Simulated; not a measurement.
Input, command and steps of a relaxation.

```yaml
crystal:
  lattice:
    - [5.3795973954, -3.7149364425, 0.0]
    - [5.3795973954, 3.7149364425, 0.0]
    - [-1.0151844427, 0.0, 5.008737926]
  atoms:
    - { symbol: Zn, position: [0.0, 0.0, 0.0] }
    - { symbol: Zn, position: [0.61524794, 0.22538978, 0.67572023] }
    - { symbol: Zn, position: [0.77461022, 0.38475206, 0.32427977] }
    - { symbol: Zn, position: [0.38475206, 0.77461022, 0.32427977] }
    - { symbol: Zn, position: [0.22538978, 0.61524794, 0.67572023] }
    - { symbol: Zn, position: [0.36168912, 0.99833366, 0.80132325] }
    - { symbol: Zn, position: [0.00166634, 0.63831088, 0.19867675] }
    - { symbol: Zn, position: [0.63831088, 0.00166634, 0.19867675] }
    - { symbol: Zn, position: [0.99833366, 0.36168912, 0.80132325] }
    - { symbol: Zn, position: [0.77719707, 0.77719707, 0.63534468] }
    - { symbol: Zn, position: [0.22280293, 0.22280293, 0.36465532] }
    - { symbol: Zn, position: [0.61245151, 0.61245151, 0.93084161] }
    - { symbol: Zn, position: [0.38754849, 0.38754849, 0.06915839] }
    - { symbol: Rh, position: [0.0, 0.0, 0.5] }
basis:
  ecutwfc: 420
kpoints:
  mp_grid: { grid: [4, 4, 4] }
hamiltonian:
  xc: pbe
scf:
  occupations: { method: gaussian, width: 0.1 }
  lower_state_search: "off"
output:
  forces: true
  stress: true
  eigenvalues: true
relax:
  adjacent_minimum: "off"
  f_tol: 0.04
  max_steps: 70
  cell: { stress_tol: 0.4 }
```

```bash
dft run input.yaml --threads 4 --pin off --max-ram 10240MiB --backend cpu --events-out ev --progress --plain --runs-dir out
```

All numbers below come from an electronic-structure code, DFT PBE, scalar-relativistic, plane waves, PAW.

Of 4 frames 4 are shown, positions in Å and forces in eV/Å; the SCF threshold varies from step to step. Steps run on the plane waves of an earlier cell, with a Pulay correction in the pressure. The basis is chosen afresh for the last frame, the zero of the energies, and at times for earlier ones too; energy and pressure step there, also at an unchanged geometry.

```xyz
14
Lattice="5.3796 -3.7149 0.0000 5.3796 3.7149 0.0000 -1.0152 0.0000 5.0087" Properties=species:S:1:pos:R:3:forces:R:3 pbc="T T T" step=1 free_energy_over_end_meV_per_atom=11.93 pressure_GPa=4.36
Zn    0.0000    0.0000    0.0000    0.0000    0.0000    0.0000
Zn    3.8363   -1.4483    3.3845   -0.0029    0.0348    0.0194
Zn    5.9077   -1.4483    1.6242    0.0029    0.0348   -0.0194
Zn    5.9077    1.4483    1.6242    0.0029   -0.0348   -0.0194
Zn    3.8363    1.4483    3.3845   -0.0029   -0.0348    0.0194
Zn    6.5029    2.3651    4.0136    0.0073   -0.0165    0.0476
Zn    3.2411    2.3651    0.9951   -0.0073   -0.0165   -0.0476
Zn    3.2411   -2.3651    0.9951   -0.0073    0.0165   -0.0476
Zn    6.5029   -2.3651    4.0136    0.0073    0.0165    0.0476
Zn    7.7170    0.0000    3.1823   -0.0755    0.0000    0.0142
Zn    2.0270    0.0000    1.8265    0.0755    0.0000   -0.0142
Zn    5.6445    0.0000    4.6623    0.0286    0.0000   -0.0444
Zn    4.0995    0.0000    0.3464   -0.0286    0.0000    0.0444
Rh   -0.5076    0.0000    2.5044    0.0000    0.0000    0.0000
14
Lattice="5.4881 -3.7685 0.0313 5.4881 3.7685 0.0313 -1.0066 0.0000 4.9997" Properties=species:S:1:pos:R:3:forces:R:3 pbc="T T T" step=2 free_energy_over_end_meV_per_atom=1.56 pressure_GPa=0.82
Zn    0.0000    0.0000    0.0000    0.0000    0.0000    0.0000
Zn    3.9338   -1.4706    3.4079   -0.0004   -0.0340   -0.0072
Zn    6.0360   -1.4706    1.6543    0.0004   -0.0340    0.0072
Zn    6.0360    1.4706    1.6543    0.0004    0.0340    0.0072
Zn    3.9338    1.4706    3.4079   -0.0004    0.0340   -0.0072
Zn    6.6543    2.3996    4.0553   -0.0303    0.0218   -0.0137
Zn    3.3154    2.3996    1.0069    0.0303    0.0218    0.0137
Zn    3.3154   -2.3996    1.0069    0.0303   -0.0218    0.0137
Zn    6.6543   -2.3996    4.0553   -0.0303   -0.0218   -0.0137
Zn    7.8947    0.0000    3.2273    0.0138    0.0000   -0.0109
Zn    2.0750    0.0000    1.8349   -0.0138    0.0000    0.0109
Zn    5.7842    0.0000    4.6830    0.0344    0.0000   -0.0502
Zn    4.1855    0.0000    0.3792   -0.0344    0.0000    0.0502
Rh   -0.5033    0.0000    2.4998    0.0000    0.0000    0.0000
14
Lattice="5.5197 -3.8009 0.0472 5.5197 3.8009 0.0472 -0.9977 0.0000 4.9730" Properties=species:S:1:pos:R:3:forces:R:3 pbc="T T T" step=3 free_energy_over_end_meV_per_atom=0.50 pressure_GPa=-0.01
Zn    0.0000    0.0000    0.0000    0.0000    0.0000    0.0000
Zn    3.9650   -1.4931    3.4086   -0.0134   -0.0198    0.0003
Zn    6.0767   -1.4931    1.6588    0.0134   -0.0198   -0.0003
Zn    6.0767    1.4931    1.6588    0.0134    0.0198   -0.0003
Zn    3.9650    1.4931    3.4086   -0.0134    0.0198    0.0003
Zn    6.6976    2.4230    4.0589   -0.0100    0.0098   -0.0024
Zn    3.3441    2.4230    1.0085    0.0100    0.0098    0.0024
Zn    3.3441   -2.4230    1.0085    0.0100   -0.0098    0.0024
Zn    6.6976   -2.4230    4.0589   -0.0100   -0.0098   -0.0024
Zn    7.9544    0.0000    3.2307   -0.0051    0.0000   -0.0038
Zn    2.0874    0.0000    1.8367    0.0051    0.0000    0.0038
Zn    5.8330    0.0000    4.6660    0.0166    0.0000   -0.0318
Zn    4.2088    0.0000    0.4013   -0.0166    0.0000    0.0318
Rh   -0.4988    0.0000    2.4865    0.0000    0.0000    0.0000
14
Lattice="5.5197 -3.8009 0.0472 5.5197 3.8009 0.0472 -0.9977 0.0000 4.9730" Properties=species:S:1:pos:R:3:forces:R:3 pbc="T T T" step=4 free_energy_over_end_meV_per_atom=0.00 pressure_GPa=0.00
Zn    0.0000    0.0000    0.0000    0.0000    0.0000    0.0000
Zn    3.9650   -1.4931    3.4086   -0.0135   -0.0199    0.0003
Zn    6.0767   -1.4931    1.6588    0.0135   -0.0199   -0.0003
Zn    6.0767    1.4931    1.6588    0.0135    0.0199   -0.0003
Zn    3.9650    1.4931    3.4086   -0.0135    0.0199    0.0003
Zn    6.6976    2.4230    4.0589   -0.0102    0.0095   -0.0023
Zn    3.3441    2.4230    1.0085    0.0102    0.0095    0.0023
Zn    3.3441   -2.4230    1.0085    0.0102   -0.0095    0.0023
Zn    6.6976   -2.4230    4.0589   -0.0102   -0.0095   -0.0023
Zn    7.9544    0.0000    3.2307   -0.0053    0.0000   -0.0037
Zn    2.0874    0.0000    1.8367    0.0053    0.0000    0.0037
Zn    5.8330    0.0000    4.6660    0.0169    0.0000   -0.0315
Zn    4.2088    0.0000    0.4013   -0.0169    0.0000    0.0315
Rh   -0.4988    0.0000    2.4865    0.0000    0.0000    0.0000
```

The run took 15 s on 4 threads of AMD EPYC 9R45 96-Core Processor (Zen 5) (shared host), peak memory 1.1 GiB.

The k mesh is coarse.